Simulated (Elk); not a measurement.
**Nb: equation of state with PBEsol**

Nb:

```
CELL_PARAMETERS angstrom
0.00000 2.11500 2.11500
2.11500 0.00000 2.11500
2.11500 2.11500 0.00000
ATOMIC_POSITIONS crystal
Nb 0.00000 0.00000 0.00000
```

This isn't the form of Nb at room conditions, which is bcc.

- Program: Elk 11.2.3 (patched build)
- Task: equation of state
- Functional: PBEsol
- Potentials or basis: APW+lo converged
- rgkmax: 10
- k mesh: 11 × 11 × 11
- Occupations: fermi-dirac, width 0.05 eV
- Spin: no spin polarisation
- Muffin-tin radii: Nb 2.6 bohr
- gmaxvr: 20
- lmaxapw: 10
- lmaxo: 8
- nrmtscf: 1.5
- nxlo: 2
- lorbcnd: yes
- nempty: 8
- epspot: 1e-06
- epsengy: 1e-05
- maxscl: 120
- tforce: yes

| Property | Result |
| --- | --- |
| Equilibrium volume | 18.08 Å³/atom |
| Bulk modulus | 178 GPa |
| Pressure derivative of the bulk modulus | 4.0 |

Energy against volume, from the lowest point:
| volume (Å³/atom) | energy (meV/atom) |
| --- | --- |
| 17.786 | 2.48 |
| 18.165 | 0.00 |
| 18.543 | 6.07 |
| 18.922 | 19.89 |
| 19.300 | 40.69 |
| 19.679 | 67.75 |
| 20.057 | 100.48 |

All runs of the series together: 85 s on 2 threads of Arm Neoverse V2 (shared host).
